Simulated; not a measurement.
**A point defect in Bi$_{2}$Se$_{3}$**

These are results of DFT PBE, scalar-relativistic, plane waves, PAW, not measurements. Run with 420 eV cutoff, 2×2×2 k-mesh, Gaussian smearing of 0.01 eV, no spin polarisation.

Host crystal, relaxed:

```
CELL_PARAMETERS angstrom
2.09458 1.20931 10.50463
-2.09458 1.20931 10.50463
0.00000 -2.41862 10.50463
ATOMIC_POSITIONS crystal
Bi 0.39525 0.39525 0.39525
Bi 0.60475 0.60475 0.60475
Se 0.00000 0.00000 0.00000
Se 0.22185 0.22185 0.22185
Se 0.77815 0.77815 0.77815
```

Supercell of 35 atoms, rows in host cell vectors: 2 -3 1; -1 -2 3; 0 -2 1. Atoms relax at the host's cell from a start displaced at random by 0.06 Å near the defect, so other minima may exist. The cell is small, so energies carry finite-size errors of tenths of an eV. The host's Kohn–Sham gap is 0.70 eV. Atoms are taken from and returned to the elements' standard states.

Spin-orbit coupling is left out, which matters for the bands and energies of heavy elements.

The defect is an interstitial at (0.500, 0.500, 0.500) of the host cell.

| charge | E_f at the valence band top (eV) | moment (μB) | largest move (Å) | atoms near the site |
| --- | --- | --- | --- | --- |
| 0 | 1.99 | 0.00 | 0.29 | 1 Bi at 2.86 Å, 1 Se at 3.01 Å, 1 Se at 3.07 Å, 2 Se at 3.09 Å, 1 Se at 3.10 Å, 1 Se at 3.11 Å, 1 Bi at 3.47 Å |

(1) Which element is it? Judge by the nearest distance in charge 0 and covalent radii.
A. S
B. Ba
C. Se
D. B
E. Y

## Answers

(1) C. The nearest neighbour is Bi at 2.86 Å, and the summed covalent radii with Bi are 2.32 Å for B, 3.63 Å for Ba, 2.53 Å for S, 2.68 Å for Se, 3.38 Å for Y, so Se fits best. Bonds can miss such sums by a tenth of an ångström or more.

Cost: 2 runs of about 2.7 core-hours in all, on AMD EPYC (Zen 3) (shared hosts).